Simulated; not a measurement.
Superlattices of relaxed bulk CoSi2 (Fm-3m, 12.49 Å³/atom, gap on the mesh 0.00 eV) and Si2Ni in the same structure; m/n counts planes of the exchanged element, first for CoSi2. Cell and atoms are relaxed, and the formation energy counts from both relaxed end members.

Theory: DFT PBEsol, scalar-relativistic, plane waves, PAW.

Settings: cutoff 420 eV, Γ-centred mesh 10×10×4 on the computed 18-atom cell, Gaussian smearing of 0.10 eV; no spin polarisation.

Start (1/5 along [001]):

```
CELL_PARAMETERS angstrom
3.80274 0.00000 0.00000
0.00000 3.80274 0.00000
0.00000 0.00000 16.13366
ATOMIC_POSITIONS crystal
Co 0.00000 0.00000 0.00000
Si 0.00000 0.50000 0.25000
Ni 0.50000 0.50000 0.16667
Si 0.00000 0.50000 0.08333
Si 0.50000 0.00000 0.08333
Si 0.50000 0.00000 0.25000
Ni 0.00000 0.00000 0.33333
Si 0.00000 0.50000 0.58333
Ni 0.50000 0.50000 0.50000
Si 0.00000 0.50000 0.41667
Si 0.50000 0.00000 0.41667
Si 0.50000 0.00000 0.58333
Ni 0.00000 0.00000 0.66667
Si 0.00000 0.50000 0.91667
Ni 0.50000 0.50000 0.83333
Si 0.00000 0.50000 0.75000
Si 0.50000 0.00000 0.75000
Si 0.50000 0.00000 0.91667
```

Question: Give the relaxed structure and its energy.

Answer: The free energy falls by 3 meV/atom.

* formation energy (meV/atom): -16.5
* volume (Å³/atom): 12.88
* gap on the mesh (eV): 0

Relaxed structure:
```
CELL_PARAMETERS angstrom
3.79654 0.00000 0.00000
0.00000 3.79654 0.00000
0.00000 0.00000 16.08633
ATOMIC_POSITIONS crystal
Co 0.00000 0.00000 0.00000
Si 0.00000 0.50000 0.24857
Ni 0.50000 0.50000 0.16712
Si 0.00000 0.50000 0.08105
Si 0.50000 0.00000 0.08105
Si 0.50000 0.00000 0.24857
Ni 0.00000 0.00000 0.33273
Si 0.00000 0.50000 0.58391
Ni 0.50000 0.50000 0.50000
Si 0.00000 0.50000 0.41609
Si 0.50000 0.00000 0.41609
Si 0.50000 0.00000 0.58391
Ni 0.00000 0.00000 0.66727
Si 0.00000 0.50000 0.91895
Ni 0.50000 0.50000 0.83288
Si 0.00000 0.50000 0.75143
Si 0.50000 0.00000 0.75143
Si 0.50000 0.00000 0.91895
```

Small energy differences in metals hang on the k mesh (about 10 mJ/m² or 1 to 2 meV/atom on the mesh of the relaxation).

It took 3.6 min on 2 threads of Arm Neoverse V2, on a shared host, peak memory 1.3 GiB.